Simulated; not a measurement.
# MnRh (Pm-3m): a series of runs

The runs below take MnRh through single point, with PBE.

All numbers are computed with an electronic-structure code; they aren't measurements. Logs are shortened: lines on timing, memory, paths and dates and some standing lists are left out, and cuts for length are marked.

## 1. Starting point

The structure is cubic, space group Pm-3m (No. 221). Conventional cell: a = 3.044 Å, b = 3.044 Å, c = 3.044 Å, α = 90.00°, β = 90.00°, γ = 90.00°. Rh (site symmetry m-3m) is surrounded by 8 Mn at 2.64 Å. Mn (site symmetry m-3m) is surrounded by 8 Rh at 2.64 Å.

## 2. Single point, PBE, collinear spin, random start

Contents of input.yaml:

```yaml
crystal:
  lattice:
    - [3.044, 0.0, 0.0]
    - [0.0, 3.044, 0.0]
    - [0.0, 0.0, 3.044]
  atoms:
    - { symbol: Rh, position: [0.5, 0.5, 0.5], spin: -0.05 }
    - { symbol: Mn, position: [0.0, 0.0, 0.0], spin: -1.83 }
hamiltonian:
  xc: pbe
  pseudopotentials: { kind: paw }
magnetization:
  spin_polarized: true
kpoints:
  mp_grid: { grid: [9, 9, 9] }
scf:
  occupations: { method: fermi_dirac, width: 0.05 }
output:
  forces: true
  stress: true
  eigenvalues: true
```

Potentials or basis: built-in PAW.

On the command line:

```console
$ dft run input.yaml --threads 2 --pin off --max-ram 5632MiB --backend cpu --events-out ev --progress --plain --runs-dir out
```

Output:

```text
Warning: RAYON_NUM_THREADS=2 ignored (pool sized by the plan → 2); use --threads N
Engine: dft, x86_64-unknown-linux-gnu
Pseudopotentials: kind: paw
Pseudopotential: Rh, paw, valence charge 17, recommended cutoff 420 eV (normal), Rh.paw
Pseudopotential: Mn, paw, valence charge 15, recommended cutoff 420 eV (normal), Mn.paw
Functional definition: PBE
  parameter kappa = 0.804
  parameter beta = 0.06672455060314922
  exchange = pbe_x(kappa = kappa, mu = beta*pi^2/3)
  correlation = pbe_c(beta = beta)
Crystal: 2 atoms, lattice volume = 28.206 Å³
Basis set: ecut = 420 eV, 515 PW (Γ), exchange–correlation on 48×48×48 points (8 copies of the dense FFT grid, shifted against one another)
Bands: 21, of which v1, the nominal top of the filled ones, is band 16 counted from 1 (15 counted from 0)
Symmetry: 48 space group operations
Space group: Pm-3m (ITA 221), of the structure as read, at distance tolerance 3.0e-5 Å
Magnetic group: BNS 221.92 (UNI 1594), of the structure as read, at distance tolerance 3.0e-5 Å
k-points: 35 of 729
Non-local potential: Rh, projectors of the file, l = 0: 3, l = 1: 2, l = 2: 2, l = 3: 1
Non-local potential: Mn, projectors of the file, l = 0: 3, l = 1: 2, l = 2: 3, l = 3: 1
PAW form: soft (Blöchl's): semilocal exchange-correlation on the pseudo side does not see the compensation charge
PAW one-centre angular grid: Rh, 590 points (default); XC on 64 Gauss nodes
PAW one-centre angular grid: Mn, 590 points (default); XC on 64 Gauss nodes
Initial density: superposition of atomic densities (chi_scale 0.1, normalization cell)
Starting moments: Σ|m| = 1.88 μB on 2 of 2 sites
Initial wavefunctions: pseudopotential atomic-orbital guess
Functional: x = pbe(κ = 0.804, μ = 0.2195149727645171), c = pbe(β = 0.06672455060314922)
SCF iter   1: F=—  HF=-10303.078198 eV  |F-HF|=—  |Δ(HF+E_count)|=         —  Δρ=1.47e-1 (↑1.47e-1 ↓1.08e-1)  dr2=2.64e0  dr2_m=3.75e0  M=-3.926 μB ∫|m|=3.938 μB  β_m=0.30  ethr=3.10e-3  ⟨swp⟩=4.4  Hψ=5527  notcnv=0
Mixer restart at iter 1: flushing history
preconditioner: auto → none  [metal: Δε(μ)=0.032 eV  Ē_g=6.391 eV  σ=0.050 eV  W_gap=0.16  n_scr=6 (ndim 8)  ℏωp=28.0 eV  f_vac=0.000  D(μ)=1.35/eV (n_scr^D=18)  sad-step TF]
SCF iter   2: F=—  HF=-10302.271275 eV  |F-HF|=—  |Δ(HF+E_count)|=         —  Δρ=1.03e-1 (↑1.03e-1 ↓9.02e-2)  dr2=1.01e0  dr2_m=2.22e0  M=-3.975 μB ∫|m|=3.999 μB  β_m=0.30  ethr=3.10e-3  ⟨swp⟩=2.5  Hψ=2674  notcnv=0  defer=15
Mixer restart at iter 2: flushing history
SCF iter   3: F=—  HF=-10302.030762 eV  |F-HF|=—  |Δ(HF+E_count)|=   2.41e-1  Δρ=7.25e-2 (↑7.25e-2 ↓6.64e-2)  dr2=5.20e-2  dr2_m=1.23e0  M=-4.018 μB ∫|m|=4.049 μB  β_m=0.51  ethr=3.10e-3  ⟨swp⟩=2.0  Hψ=2340  notcnv=0  defer=15
SCF iter   4: F=—  HF=-10302.161675 eV  |F-HF|=—  |Δ(HF+E_count)|=   1.31e-1  Δρ=5.43e-2 (↑2.80e-2 ↓5.43e-2)  dr2=1.41e0  dr2_m=2.22e-1  M=-4.050 μB ∫|m|=4.103 μB  β_m=0.45  ethr=1.63e-4  ⟨swp⟩=2.9  Hψ=3548  notcnv=0  defer=33
SCF iter   5: F=—  HF=-10302.076106 eV  |F-HF|=—  |Δ(HF+E_count)|=   8.56e-2  Δρ=1.82e-2 (↑6.40e-3 ↓1.82e-2)  dr2=1.38e-1  dr2_m=9.69e-3  M=-4.058 μB ∫|m|=4.117 μB  β_m=0.37  ethr=1.63e-4  ⟨swp⟩=3.5  Hψ=3587  notcnv=0  defer=33
SCF iter   6: F=—  HF=-10302.044293 eV  |F-HF|=—  |Δ(HF+E_count)|=   3.18e-2  Δρ=2.18e-3 (↑1.49e-3 ↓2.18e-3)  dr2=1.08e-3  dr2_m=5.39e-4  M=-4.082 μB ∫|m|=4.144 μB  β_m=0.69  ethr=1.63e-4  ⟨swp⟩=2.6  Hψ=3333  notcnv=0  defer=36
SCF iter   7: F=—  HF=-10302.046071 eV  |F-HF|=—  |Δ(HF+E_count)|=   1.78e-3  Δρ=9.21e-4 (↑7.02e-4 ↓9.21e-4)  dr2=5.09e-5  dr2_m=1.54e-4  M=-4.084 μB ∫|m|=4.152 μB  β_m=0.71  ethr=3.36e-6  ⟨swp⟩=2.2  Hψ=2181  notcnv=0  defer=36
SCF iter   8: F=—  HF=-10302.046037 eV  |F-HF|=—  |Δ(HF+E_count)|=   3.45e-5  Δρ=2.02e-4 (↑2.02e-4 ↓1.62e-4)  dr2=3.21e-6  dr2_m=7.88e-6  M=-4.084 μB ∫|m|=4.153 μB  β_m=0.86  ethr=1.59e-7  ⟨swp⟩=2.5  Hψ=2388  notcnv=0  defer=36
SCF iter   9: F=—  HF=-10302.046042 eV  |F-HF|=—  |Δ(HF+E_count)|=   4.87e-6  Δρ=3.89e-5 (↑3.89e-5 ↓3.26e-5)  dr2=3.35e-7  dr2_m=2.42e-7  M=-4.084 μB ∫|m|=4.153 μB  β_m=0.90  ethr=1.00e-8  ⟨swp⟩=2.0  Hψ=2009  notcnv=0  defer=36
SCF iter  10: F=—  HF=-10302.046042 eV  |F-HF|=—  |Δ(HF+E_count)|=   8.21e-8  Δρ=9.65e-6 (↑2.40e-6 ↓9.65e-6)  dr2=2.26e-8  dr2_m=5.74e-9  M=-4.084 μB ∫|m|=4.153 μB  β_m=0.94  ethr=1.05e-9  ⟨swp⟩=2.3  Hψ=2313  notcnv=0  defer=36
SCF iter  11: F=-10302.046042 eV  HF=-10302.046042 eV  |F-HF|=3.62e-10  |Δ(HF+E_count)|=   3.89e-9  Δρ=8.66e-7 (↑4.11e-7 ↓8.66e-7)  dr2=4.25e-10  dr2_m=3.23e-11  M=-4.084 μB ∫|m|=4.153 μB  ethr=7.05e-11  ⟨swp⟩=3.9  Hψ=5020  notcnv=0
SCF 1 converged in 11 iterations: F = -10302.046042 eV  dr2 = 4.25e-10
SCF converged after 11 iterations
Magnetization: -4.0842 μB (13.9579 up, 18.0421 down)
Absolute magnetization: 4.1517 μB (∫|ρ↑−ρ↓|, with the PAW one-centre terms)
Spin contamination: 0.1199 ħ² per cell (⟨S²⟩ above its minimum at these occupations)
Per-site moments (μB) at R_I (Å): [(-0.5168296187075285, 1.0874247982619303), (-3.475044861219289, 1.0874247982619303)]
Free energy (F): -10302.046042 eV
Harris-Foulkes:  -10302.046042 eV  (|F-HF|=3.62e-10)
Internal energy: -10302.030246 eV  (E = F + TS)
E sigma→0 (E₀):  -10302.038144 eV
Entropy (-TS):   -0.015796 eV (-7.898 meV/atom)
Fermi energy:    18.335341 eV
--- Per-component energies (eV) ---
  E_band       = -333.109666
  E_kinetic    = 874.145399
  E_local      = -3460.362643  (includes V_loc(G=0)·N_el)
  E_nonlocal   = 600.958732
  E_hartree    = 1323.728287
  E_xc         = -334.471728
  E_vxc        = -422.539930  (∫ρ·V_xc dr)
  E_paw        = -4889.258987  (= ΣΔE_a)
  E_vpaw       = -572.769434  (= ΣTr[D̂ρ^β])
  E_aug_tail   = 0.000860  (compensation charges beyond the density's cutoff)
  E_ewald      = -4416.770166
  E_smearing   = -0.015796  (= −TS)
  E_closure    = -0.000000  (closes the sum)
  Σ components = -10302.046042   (vs F -10302.046042, Δ=0.00e0)
--- Forces (eV/Å), atoms counted from 1 ---
  atom   1  Rh     0.00000000    -0.00000000     0.00000000
  atom   2  Mn    -0.00000000     0.00000000    -0.00000000
  max |Σ_I F_I| component: 1.16e-28 eV/Å
--- Stress (GPa, compression-positive) ---
       -1.976094       0.000000       0.000000
       -0.000000      -1.976094       0.000000
        0.000000       0.000000      -1.976094
  P = ⅓ Tr σ = -1.9761 GPa (-19.761 kbar)
--- Band table (eV; the first three rows and the last of 70) ---
  k-point 0 ↑: bands = ["-59.6964", "-58.7314", "-27.7020", "-27.7020", "-27.7020", "-27.3501", "-27.3501", "-27.3501", "10.9139", "14.1641", "14.1641", "16.8961", "16.8961", "16.8961", "20.0077", "20.0077", "20.9077", "20.9077", "20.9077", "27.4204", "27.4204"]
  k-point 1 ↑: bands = ["-59.6950", "-58.7316", "-27.7012", "-27.6908", "-27.6908", "-27.3705", "-27.3601", "-27.3601", "11.1526", "14.2653", "14.3034", "16.8398", "16.8398", "16.9603", "19.8524", "20.0596", "20.6239", "20.6239", "20.8202", "26.3825", "28.0180"]
  k-point 2 ↑: bands = ["-59.6914", "-58.7320", "-27.6961", "-27.6588", "-27.6588", "-27.4251", "-27.3891", "-27.3891", "11.8293", "14.5488", "14.6603", "16.6985", "16.6985", "17.1369", "19.4311", "20.0385", "20.0385", "20.1778", "20.5851", "24.3422", "29.5284"]
  k-point 34 ↓: bands = ["-62.5643", "-60.1111", "-31.3229", "-31.3218", "-31.3218", "-28.0689", "-28.0689", "-28.0675", "14.2401", "14.3888", "14.3888", "15.2766", "15.2766", "15.3131", "17.1358", "17.1358", "18.0176", "18.0176", "24.5389", "25.9515", "25.9515"]
```

Wall time 0.96 s (2 threads of AMD EPYC 9R45 (Zen 5), shared host); peak memory 0.38 GiB.

Results:

```
Free energy            : -10302.0460 eV
Pressure               : -2.0 GPa
Band gap on the k mesh : none (metal or under the smearing width)
Net moment             : -4.08 μB per cell
Absolute moment        : 4.15 μB per cell
Site moments           : Rh -0.52; Mn -3.48 μB
```

## 3. Single point, PBE, non-collinear spin, random start

Contents of input.yaml:

```yaml
crystal:
  lattice:
    - [3.044, 0.0, 0.0]
    - [0.0, 3.044, 0.0]
    - [0.0, 0.0, 3.044]
  atoms:
    - { symbol: Rh, position: [0.5, 0.5, 0.5], spin: 0.05, spin_axis: [0.013, -0.037, -0.031] }
    - { symbol: Mn, position: [0.0, 0.0, 0.0], spin: 1.83, spin_axis: [1.7, 0.673, -0.069] }
hamiltonian:
  xc: pbe
  pseudopotentials: { kind: paw }
magnetization:
  noncollinear: true
  spin_orbit: false
kpoints:
  mp_grid: { grid: [6, 6, 6] }
scf:
  occupations: { method: fermi_dirac, width: 0.05 }
output:
  forces: true
  stress: true
  eigenvalues: true
```

Potentials or basis: built-in PAW.

On the command line:

```console
$ dft run input.yaml --threads 2 --pin off --max-ram 5632MiB --backend cpu --events-out ev --progress --plain --runs-dir out
```

Output:

```text
Warning: RAYON_NUM_THREADS=2 ignored (pool sized by the plan → 2); use --threads N
[... 9 set-up lines as earlier in the session ...]
Crystal: 2 atoms, lattice volume = 28.206 Å³
Basis set: ecut = 420 eV, 515 PW (Γ), exchange–correlation on 48×48×48 points (8 copies of the dense FFT grid, shifted against one another)
Bands: 40, of which v1, the nominal top of the filled ones, is band 32 counted from 1 (31 counted from 0)
Symmetry: 48 space group operations + 48 with time reversal
Moments: of one size on atoms that these operations exchange, one fixing the others by the rotation that the starting moments gave each, and all in one plane where the starting moments lie in one or along one axis (crystal.symmetry.detect: false holds none)
k-points: 20 of 216
[... 6 set-up lines as earlier in the session ...]
Starting moments: Σ|m| = 1.88 μB on 2 of 2 sites
[... 1 set-up line as earlier in the session ...]
[... 20 lines left out ...]
SCF 1 converged in 16 iterations: F = -10302.051099 eV  dr2 = 5.07e-8
SCF converged after 16 iterations
Magnetization: |M| = 4.1516 μB,  M = (+3.8649, +1.5058, -0.1744) μB
Absolute magnetization: 4.2313 μB (∫|m|, with the PAW one-centre terms)
  site 0: m = (+0.5650, +0.2201, -0.0255) μB, |m| = 0.6069 μB  (R = 1.09 Å)
  site 1: m = (+3.2303, +1.2586, -0.1458) μB, |m| = 3.4699 μB  (R = 1.09 Å)
Free energy (F): -10302.051099 eV
Harris-Foulkes:  -10302.051099 eV  (|F-HF|=3.62e-8)
Internal energy: -10302.042262 eV  (E = F + TS)
E sigma→0 (E₀):  -10302.046681 eV
Entropy (-TS):   -0.008837 eV (-4.419 meV/atom)
Fermi energy:    18.377927 eV
--- Per-component energies (eV) ---
  E_band       = -332.223820
  E_kinetic    = 874.513938
  E_local      = -3461.904163  (includes V_loc(G=0)·N_el)
  E_nonlocal   = 601.319228
  E_hartree    = 1324.847039
  E_xc         = -334.469026
  E_vxc        = -422.533293  (∫ρ·V_xc dr)
  E_paw        = -4889.579971  (= ΣΔE_a)
  E_vpaw       = -573.320808  (= ΣTr[D̂ρ^β])
  E_aug_tail   = 0.000860  (compensation charges beyond the density's cutoff)
  E_ewald      = -4416.770166
  E_smearing   = -0.008837  (= −TS)
  E_closure    = -0.000000  (closes the sum)
  Σ components = -10302.051099   (vs F -10302.051099, Δ=0.00e0)
--- Forces (eV/Å), atoms counted from 1 ---
  atom   1  Rh     0.00000000     0.00000000     0.00000000
  atom   2  Mn     0.00000000     0.00000000     0.00000000
  max |Σ_I F_I| component: 5.39e-26 eV/Å
--- Stress (GPa, compression-positive) ---
       -1.952756       0.000000       0.000000
        0.000000      -1.952756       0.000000
        0.000000       0.000000      -1.952756
  P = ⅓ Tr σ = -1.9528 GPa (-19.528 kbar)
--- Band table (eV; the first three rows and the last of 20) ---
  k-point 0: bands = ["-62.5061", "-60.1567", "-59.6493", "-58.6613", "-31.2251", "-31.2251", "-31.2251", "-28.0047", "-28.0047", "-28.0047", "-27.6460", "-27.6460", "-27.6460", "-27.2919", "-27.2919", "-27.2919", "10.5168", "10.9049", "13.1097", "13.1097", "14.1858", "14.1858", "15.7285", "15.7285", "15.7285", "16.9347", "16.9347", "16.9347", "17.2407", "17.2407", "18.6210", "18.6210", "18.6210", "20.0399", "20.0399", "20.9746", "20.9746", "20.9746", "26.9071", "26.9071"]
  k-point 1: bands = ["-62.5049", "-60.1554", "-59.6462", "-58.6617", "-31.2347", "-31.2225", "-31.2225", "-28.0342", "-28.0049", "-28.0049", "-27.6441", "-27.6211", "-27.6211", "-27.3358", "-27.3142", "-27.3142", "11.0428", "11.4332", "13.3518", "13.4108", "14.4102", "14.4841", "15.7311", "15.7311", "15.8992", "16.8128", "16.8128", "16.9401", "17.0753", "17.3580", "18.0542", "18.0542", "18.4133", "19.6981", "20.1490", "20.4040", "20.4040", "20.7840", "24.6559", "25.4007"]
  k-point 2: bands = ["-62.5023", "-60.1528", "-59.6401", "-58.6624", "-31.2537", "-31.2171", "-31.2171", "-28.0930", "-28.0055", "-28.0055", "-27.6272", "-27.5545", "-27.5545", "-27.4364", "-27.3757", "-27.3757", "12.4065", "12.7984", "14.0047", "14.0280", "14.9679", "15.0554", "15.8340", "15.8340", "16.1432", "16.3694", "16.5723", "16.5723", "17.0270", "17.0270", "17.4081", "17.6817", "17.8694", "18.9038", "19.5722", "19.5722", "20.2608", "20.3519", "21.2590", "22.4817"]
  k-point 19: bands = ["-62.4942", "-60.1372", "-59.6224", "-58.6549", "-31.2557", "-31.2557", "-31.2557", "-28.1016", "-28.1016", "-28.1016", "-27.5760", "-27.5760", "-27.5760", "-27.4984", "-27.4984", "-27.4984", "14.3781", "14.3781", "14.3781", "14.6807", "14.6807", "14.6807", "15.2950", "15.2950", "15.2950", "17.2022", "17.2022", "17.5903", "17.5903", "17.5903", "18.0289", "18.0289", "18.8129", "18.8129", "21.0490", "21.0490", "26.0551", "26.3421", "26.3421", "26.3421"]
```

It took 2.9 s on 2 threads of AMD EPYC 9R45 (Zen 5), shared host; peak memory 0.37 GiB.

Results:

- Free energy: -10302.0511 eV
- Pressure: -2.0 GPa
- Band gap on the k mesh: none (metal or under the smearing width)
- Net moment: 4.15 μB per cell
- Absolute moment: 4.23 μB per cell

Levels at points of the mesh, in eV from the Fermi level:
```csv
k point,band 29,band 30,band 31,band 32,band 33,band 34,band 35,band 36
"(0.00, 0.00, 0.00)",-1.14,-1.14,0.24,0.24,0.24,1.66,1.66,2.60
"(0.00, 0.00, -0.50)",-1.92,-1.51,-1.04,-0.76,-0.22,0.03,0.87,0.87
"(0.00, -0.50, -0.50)",0.37,0.51,0.51,0.52,0.52,0.86,0.86,0.92
"(-0.50, -0.50, -0.50)",-0.79,-0.79,-0.35,-0.35,0.44,0.44,2.67,2.67
```

Moments on the atoms (μB; x, y, z):
```
Rh   0.56  0.22 -0.03
Mn   3.05  1.19 -0.14
```

Caveat: the starting moments weren't kept.
